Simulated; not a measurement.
The system is NbAl3.

```
Nb Al
1.0
    -1.91698    1.91698    4.29245
     1.91698   -1.91698    4.29245
     1.91698    1.91698   -4.29245
Nb Al
1 3
Cartesian
  0.0000 0.0000 0.0000
  1.9170 0.0000 2.1462
  0.0000 1.9170 2.1462
  0.0000 0.0000 4.2925
```

The cell comes from a database or a generator and needn't be the stable form of this composition.

- Program: an electronic-structure code
- Task: relaxation of cell and atoms
- Functional: LDA
- Potentials or basis: built-in PAW
- Cutoff: 420 eV (not typed: the program's choice for these potentials)
- k mesh: 10 × 10 × 10
- Occupations: fermi-dirac, width 0.05 eV
- Spin: no spin polarisation

At the start: volume 15.77 Å³/atom.

Question: How do energy, volume and symmetry change on relaxing?

Answer: It ends after 5 steps and the volume is 15.31 Å³/atom (-3.0 %); space group I4/mmm (No. 139, to 0.05 Å).

The path:
| step | energy change (eV) | largest force (eV/Å) | volume (Å³) |
| --- | --- | --- | --- |
| 1 | 0.0000 | 0.0000 | 63.10 |
| 2 | -0.0120 | 0.0000 | 59.91 |
| 3 | -0.0247 | 0.0000 | 61.28 |
| 4 | -0.0248 | 0.0000 | 61.22 |
| 5 | -0.0242 | 0.0000 | 61.22 |

Final structure:
```
Nb Al
1.0
    -1.89664    1.89664    4.25486
     1.89664   -1.89664    4.25486
     1.89664    1.89664   -4.25486
Nb Al
1 3
Direct
  0.00000 0.00000 0.00000
  0.25000 0.75000 0.50000
  0.75000 0.25000 0.50000
  0.50000 0.50000 0.00000
```

Caveat: the plane-wave basis is chosen anew once the cell has moved, so the energies of steps on either side of that aren't comparable; the PAW data sets come from PBE, with cores solved anew for the run's functional, which leaves a small shift of forces and pressure.

Cost: the LDA cell relaxation behind this (4 atoms in its input) needed 9.4 s of wall time on 2 threads of Intel Xeon Platinum 8488C (Sapphire Rapids), with a peak memory of 0.47 GiB. Command: `dft run input.yaml --threads 2 --pin off --max-ram 5632MiB --backend cpu --events-out ev --progress --plain --runs-dir out`. The host was shared with other jobs. The program was a development build.
